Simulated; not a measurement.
**Work and stress of cleavage in Si**

Theory: DFT r2SCAN, scalar-relativistic, plane waves, PAW. Cutoff 500 eV, Γ-centred 8×8×3 k-points, Gaussian smearing of 0.05 eV. No spin polarisation. Energies are free energies at this smearing, counted from the undisturbed cell; pressure is positive in compression.

Zero of the scan (relaxed at this level):

```
Si
1.0
     2.72211   -2.72211    0.00000
     2.72211    0.00000   -2.72211
     5.44421    5.44421    5.44421
Si
6
Direct
  0.66667 0.66667 0.54163
  0.00000 0.00000 0.20830
  0.33333 0.33333 0.87497
  0.66667 0.66667 0.79163
  0.00000 0.00000 0.45830
  0.33333 0.33333 0.12497
```

The cut lies on the cell's a–b face, a (1 1 1) plane (indices in the standard cell, whose axes needn't be the Cartesian ones shown) of area 12.83 Å², between layers 2.36 Å apart. Vector c is lengthened by d along the normal with the atoms' Cartesian places fixed: one unrelaxed cut a cell. The traction is positive where the two halves pull on each other.

```csv
d (Å),energy (J/m²),traction (GPa)
-0.30,0.75,-61.0
-0.15,0.15,-22.3
0.00,0.00,0.0
0.25,0.25,17.1
0.50,0.75,21.9
0.75,1.30,21.6
1.00,1.82,19.4
1.50,2.61,12.5
2.00,3.09,6.9
3.00,3.41,0.9
4.50,3.45,0.0
6.00,3.45,0.0
```

What are the work of separation and the cleavage stress, and do they fit the universal binding curve?

The energy levels off near W ≈ 3.45 J/m² (the traction is down to 0.0 GPa), the energy of the two unrelaxed faces, 1.73 J/m² each on average. The largest sampled traction is 21.9 GPa at d = 0.50 Å, and a parabola through it and its two neighbours peaks at σ_max ≈ 22.4 GPa, d ≈ 0.61 Å. The curve E = W[1 − (1 + d/ℓ)exp(−d/ℓ)] peaks in traction at d = ℓ with σ_max = W/(eℓ); with 1 J/m² per Å = 10 GPa this W and σ_max give ℓ = 0.57 Å. A parabola through that curve at the same three d peaks at 0.59 Å, against 0.61 Å here, a fair fit. Real crystals break at far lower stress, because cracks concentrate it, and on the plane of lowest W, which needn't be this one.

The cut is rigid; relaxing the faces lowers these energies and usually the stresses.

The gap closes along the scan, which can put kinks into the curve.

Cost: 12 runs of about 1.6 core-minutes in all, on Oxide Virtual Turin-like Processor (Zen 5) (shared hosts).